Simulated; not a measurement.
The system is Bi2S2O.

```
Bi S O
1.0
     3.95410    0.00000    0.00000
     0.00000    3.95410    0.00000
     0.00000    0.00000   14.05058
Bi S O
4 4 2
Cartesian
  0.0000 1.9771 5.7735
  1.9771 0.0000 8.2771
  1.9771 0.0000 1.8758
  0.0000 1.9771 12.1748
  1.9771 0.0000 4.3910
  0.0000 1.9771 9.6596
  0.0000 1.9771 1.4850
  1.9771 0.0000 12.5656
  1.9771 1.9771 7.0253
  0.0000 0.0000 7.0253
```

The cell comes from a database or a generator and needn't be the stable form of this composition.

Base run:

* Program: an electronic-structure code
* Functional: r2SCAN
* Potentials or basis: built-in PAW
* Cutoff: 500 eV
* Density cutoff: 2000 eV
* k mesh: 7 × 7 × 2
* Occupations: fermi-dirac, width 0.05 eV
* Spin: no spin polarisation

Its results: band gap on the k mesh 1.36 eV, direct; pressure 0.2 GPa; largest force 0.090 eV/Å.

After a change of settings the same cell gave: band gap on the k mesh 1.07 eV, direct; pressure -3.5 GPa; largest force 0.097 eV/Å. Which change was it?
A. k mesh from 7 × 7 × 2 to 6 × 6 × 2; occupations from fermi-dirac, width 0.05 eV to fixed; potential files from those of the base run to others of the same set
B. functional from r2SCAN to PBEsol; cutoff from 500 eV to 420 eV; density cutoff from 2000 eV to 1680 eV
C. functional from r2SCAN to LDA; cutoff from 500 eV to 420 eV; density cutoff from 2000 eV to 1680 eV

C.

r2SCAN gives the wider gap, since meta-GGAs in the generalised Kohn-Sham scheme recover part of the derivative discontinuity.

Caveats: the k mesh misses the band edges, so the gap on the mesh is wider than the one along the path; spin-orbit coupling is left out, which as a rule narrows the gap of such compounds by several tenths of an eV; the PAW data sets come from PBE, with cores solved anew for the run's functional, which leaves a small shift of forces and pressure.

Not every run made on this cell is shown here.

Cost: 5 timed runs behind this (inputs of 10 atoms) needed 15 to 45 s of wall time each (median 21 s), on 2 to 4 threads of various AMD EPYC, Arm Neoverse and Intel Xeon processors, plus one NVIDIA H100 GPU for one of the runs. Among them: r2SCAN band structure (2 runs), 15 to 21 s each on 2 to 4 threads; PBEsol band structure, 20 s on 4 threads; LDA band structure, 24 s on 4 threads. This isn't a like-for-like benchmark. The hosts were shared, so the times are rough. The program was a development build.
